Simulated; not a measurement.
**InP: In on a P site**

All numbers below come from DFT PBE, scalar-relativistic, plane waves, PAW. (420 eV cutoff, 2×2×2 k-mesh, shifted by half a step, Gaussian smearing of 0.01 eV, collinear spin in charge -1 alone)

Host crystal, relaxed:

```xyz
4
Lattice="4.2063 0.0000 0.0000 -2.1031 3.6427 0.0000 0.0000 0.0000 6.9051" Properties=species:S:1:pos:R:3 pbc="T T T"
In    2.1031    1.2142    3.4537
In    0.0000    2.4285    0.0012
P     2.1031    1.2142    6.0408
P     0.0000    2.4285    2.5882
```

Supercell of 36 atoms, rows in host cell vectors: -1 -2 1; 2 1 1; -1 1 1. Atoms relax at the host's cell from a start displaced at random by 0.05 Å near the defect, so other minima may exist. The cell is small, so energies carry finite-size errors of tenths of an eV. The host's Kohn–Sham gap is 0.50 eV. Atoms are taken from and returned to the elements' standard states. Charged cells are corrected for image charges with the computed static dielectric tensor (mean 14.2) and aligned with the host's potential at far atoms (alignment terms reach 0.37 eV; the program doubts the alignment in some charges, where it is up to 0.37 eV). No band-filling term is added, and the Fermi level counts from the host's valence band top.

Starting moments were lost in some runs.

Defect: In on a P site set at (0.667, 0.333, 0.875) of the host cell. Before relaxation its nearest neighbours are 3 In at 2.58 Å, 1 In at 2.59 Å.

```json
{"charge": "0", "E_f at the valence band top (eV)": "2.49", "over the neutral state (eV)": "0.00", "moment (μB)": "0.00", "largest move (Å)": "0.25", "atoms near the site": "1 In at 2.69 Å, 2 In at 2.78 Å, 1 In at 2.83 Å"}
{"charge": "-1", "E_f at the valence band top (eV)": "3.22", "over the neutral state (eV)": "0.73", "moment (μB)": "0.00", "largest move (Å)": "0.16", "atoms near the site": "1 In at 2.68 Å, 3 In at 2.72 Å"}
{"charge": "-2", "E_f at the valence band top (eV)": "4.34", "over the neutral state (eV)": "1.85", "moment (μB)": "0.00", "largest move (Å)": "0.12", "atoms near the site": "3 In at 2.65 Å, 1 In at 2.67 Å"}
```

Among the charges computed the stable one is 0 at the valence band top and stays so across the gap. In charge -1, -2 the extra carrier would gain by moving to a band edge of the host, so it isn't bound in the gap. In charge 0, -1 the cell has partly filled bands: a level of the defect may be part filled, the carrier may sit in the host's bands, or levels may cross between the k points, so transitions that involve it are doubtful.

Run times: 6 of the runs behind this took 5.6 s to 15 min of wall time each (median 74 s), on 1 to 4 threads of Intel Xeon Platinum 8175M (Skylake/Cascade Lake) or Intel Xeon Platinum 8259CL (Skylake/Cascade Lake), where recorded. Of these: PBE single point, 18 s on 4 threads; PBE relaxation (3 runs), 2 to 15 min each on 4 threads. Launch command of the longest: `dft run input.yaml --threads 4 --pin off --max-ram 10240MiB --backend cpu --events-out ev --progress --plain --runs-dir out`. This isn't a like-for-like benchmark. Some machines were shared, and the program was a development build.
